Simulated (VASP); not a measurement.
Runs of VASP 6.6.1 on HfTe2. It takes space group P-3m1 (No. 164, trigonal). The conventional cell has a = 3.992 Å, b = 3.992 Å, c = 7.032 Å, α = 90.00°, β = 90.00°, γ = 120.00°. Around Hf (site symmetry -3m) lie 6 Te at 2.89 Å. Te (site symmetry 3m) is surrounded by 3 Hf at 2.89 Å. The cell is a database's computed one.

```csv
cell,gap on the mesh (eV),pressure (GPa),largest force (eV/Å)
volume scaled by 0.96,none,3.2,(b)
volume scaled by 1.06,none,-2.6,0.37
volume scaled by 1.02,none,-0.6,0.01
as given,none,0.5,(a)
```

Alike in all rows: task single point; level PBE; potentials or basis VASP PAW PBE potentials, release 64 (Hf_pv, Te); no spin polarisation; k mesh 8 × 8 × 4; cutoff (eV) 520; smearing fermi-dirac 0.05 eV.

Estimate the missing entries.

(a) 0.20; (b) 0.65.

Caveats: this functional lacks dispersion, which binds the layers, so the pressure and a relaxed spacing across them are unreliable.

A k mesh can miss the band edges, and the runs leave out spin-orbit coupling on Hf, Te.

A gap of «none» marks a metal or a gap under the smearing width.

Timing: 4 timed runs behind this (PBE single point; inputs of 3 atoms) took 29 to 46 s of wall time each, on one MPI rank of Intel Xeon Platinum 8559C (Emerald Rapids). Launch command: `mpirun -np 1 vasp_std > vasp.out`. The hosts were shared with other jobs.
